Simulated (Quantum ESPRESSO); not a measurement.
A calculation with Quantum ESPRESSO 7.5 of GeP (ASE script, structure typed inline):

run.py

```python
import numpy as np
from ase.calculators.espresso import Espresso, EspressoProfile
from ase import Atoms

atoms = Atoms(['Ge', 'P'],
              cell=[[-1.766786533, 1.766786533, 2.8588954017], [1.766786533, -1.766786533, 2.8588954017], [1.766786533, 1.766786533, -2.8588954017]],
              scaled_positions=[[0.00527466, 0.00527466, 0.0], [0.42172634, 0.42172634, 0.0]],
              pbc=True)

input_data = {
    'control': {'calculation': 'scf', 'prefix': 'pwscf', 'outdir': './tmp', 'tprnfor': True, 'tstress': True, 'disk_io': 'nowf'},
    'system': {'ecutwfc': 55.0, 'ecutrho': 440.0, 'nbnd': 16, 'occupations': 'smearing', 'smearing': 'fd', 'degauss': 0.00367493},
    'electrons': {'conv_thr': 4e-10, 'electron_maxstep': 120, 'mixing_beta': 0.5},
}
pseudopotentials = {'P': 'P.pbe-n-rrkjus_psl.1.0.0.UPF', 'Ge': 'ge_pbe_v1.4.uspp.F.UPF'}
profile = EspressoProfile(command='pw.x', pseudo_dir='pseudo')
atoms.calc = Espresso(profile=profile, input_data=input_data, pseudopotentials=pseudopotentials, kpts=(11, 11, 11), koffset=(0, 0, 0))

print(f'energy {atoms.get_potential_energy():.8f} eV')
print('forces (eV/A)')
print(np.round(atoms.get_forces(), 6))
print('stress (eV/A^3, Voigt)')
print(np.round(atoms.get_stress(), 8))
print(f'Fermi level {atoms.calc.get_fermi_level():.4f} eV')
```

Potentials or basis: SSSP 1.3 efficiency PBE.

Launch:

```sh
$ OMP_NUM_THREADS=1 python run.py
```

The cell comes from a database or a generator and needn't be the stable form of this composition.

Write the same calculation in another form: native input, structure typed inline.

As run:

pw.in

```
&CONTROL
  calculation = 'scf'
  prefix = 'pwscf'
  outdir = './tmp'
  pseudo_dir = './pseudo'
  tprnfor = .true.
  tstress = .true.
  disk_io = 'nowf'
/
&SYSTEM
  ibrav = 0
  nat = 2
  ntyp = 2
  ecutwfc = 55
  ecutrho = 440
  nbnd = 16
  occupations = 'smearing'
  smearing = 'fd'
  degauss = 0.00367493
/
&ELECTRONS
  conv_thr = 4d-10
  electron_maxstep = 120
  mixing_beta = 0.5
/
ATOMIC_SPECIES
Ge    72.6300 ge_pbe_v1.4.uspp.F.UPF
P     30.9738 P.pbe-n-rrkjus_psl.1.0.0.UPF
CELL_PARAMETERS angstrom
  -1.7667865330    1.7667865330    2.8588954017
   1.7667865330   -1.7667865330    2.8588954017
   1.7667865330    1.7667865330   -2.8588954017
ATOMIC_POSITIONS crystal
Ge     0.0052746600    0.0052746600    0.0000000000
P      0.4217263400    0.4217263400    0.0000000000
K_POINTS automatic
11 11 11 0 0 0
```

Potentials or basis: SSSP 1.3 efficiency PBE.

The run is started by

```console
$ OMP_NUM_THREADS=1 pw.x -in pw.in > pw.out
```

Both were run:

|  | ASE script, structure typed inline | native input, structure typed inline |
| --- | --- | --- |
| Pressure | 2.5 GPa | 2.5 GPa |
| Largest force | 0.173 eV/Å | 0.173 eV/Å |
| Band gap on the k mesh | none (metal or under the smearing width) | none (metal or under the smearing width) |

Keys that steer only the numerical path or the files written may differ.

Of two timed runs behind this (PBE single point; inputs of 2 atoms), the shorter took 50 s of wall time and the longer 52 s, on one thread of Arm Neoverse V2. The hosts were shared with other jobs, which can slow a run.
